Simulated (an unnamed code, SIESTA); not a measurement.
# One calculation of ZrO2, 3 ways

```
Zr O
1.0
     5.26000    0.00000    0.00000
     0.00000    5.06800    0.00000
     0.00000    0.00000    5.07700
Zr O
4 8
Direct
  0.53000 0.73300 0.25000
  0.47000 0.26700 0.75000
  0.03000 0.26700 0.25000
  0.97000 0.73300 0.75000
  0.72900 0.46300 0.50000
  0.27100 0.53700 0.00000
  0.22900 0.53700 0.50000
  0.77100 0.46300 0.00000
  0.86100 0.93200 0.39400
  0.13900 0.06800 0.89400
  0.36100 0.06800 0.39400
  0.63900 0.93200 0.89400
```

Measurements of this composition are mostly on another form, of space group No. 14.

Alike in all runs: task band structure; functional PBE; k mesh 5 × 5 × 5; occupations fermi-dirac, width 0.05 eV; no spin polarisation; no spin-orbit coupling. Pressure is positive in compression and, in plane waves, holds the error of the finite cutoff, which the unnamed code's Pulay term estimates and takes out. Gaps are the smaller of the mesh's and the band path's.

| program and potentials | plane-wave cutoff (eV) | notes | band gap (eV) | pressure (GPa) | largest force (eV/Å) |
| --- | --- | --- | --- | --- | --- |
| SIESTA, files PseudoDojo sr-pbe-0.4.1-standard, DZP (energy shift 0.003 Ry; two zetas on semicore shells) | - | atomic basis | 3.66 | 11.75 | 0.283 |
| unnamed code, all-electron LAPW, scalar-relativistic | - | - | 3.88 | 6.15 | 0.238 |
| unnamed code, PseudoDojo standard (PBE files) | 1143 | Pulay term of +0.04 GPa included | 3.89 | 5.77 | 0.239 |

Force on atom 5 (O), eV/Å:

```csv
program and potentials,x,y,z
"SIESTA, files PseudoDojo sr-pbe-0.4.1-standard, DZP (energy shift 0.003 Ry; two zetas on semicore shells)",0.216,-0.064,-0.171
"unnamed code, all-electron LAPW, scalar-relativistic",0.072,0.000,-0.119
"unnamed code, PseudoDojo standard (PBE files)",0.071,0.008,-0.120
```

The band gap spans 3.66 (SIESTA, files PseudoDojo sr-pbe-0.4.1-standard, DZP (energy shift 0.003 Ry; two zetas on semicore shells)) to 3.89 eV (unnamed code, PseudoDojo standard (PBE files)), with all-electron results at 3.88. The pressure spans 5.77 (unnamed code, PseudoDojo standard (PBE files)) to 11.75 GPa (SIESTA, files PseudoDojo sr-pbe-0.4.1-standard, DZP (energy shift 0.003 Ry; two zetas on semicore shells)), with all-electron results at 6.15. The paths' points differ, which is worth about 0.01 eV. Rows in atomic bases carry the error of their basis and grid, which can be large.

Differences between rows come from potentials, basis sets and numerical settings, since the functional is the same but for its coding. Runs on potential files found faulty are left out.

Wall-clock times with 12 atoms in the input: PBE band structure in the unnamed code (2 runs), 70 s to 3.4 min each on 4 to 8 threads. They ran on various Arm Neoverse and Intel Xeon processors. Each time covers all that its run computed. The hosts were shared, so the times are rough. The unnamed code was a development build.
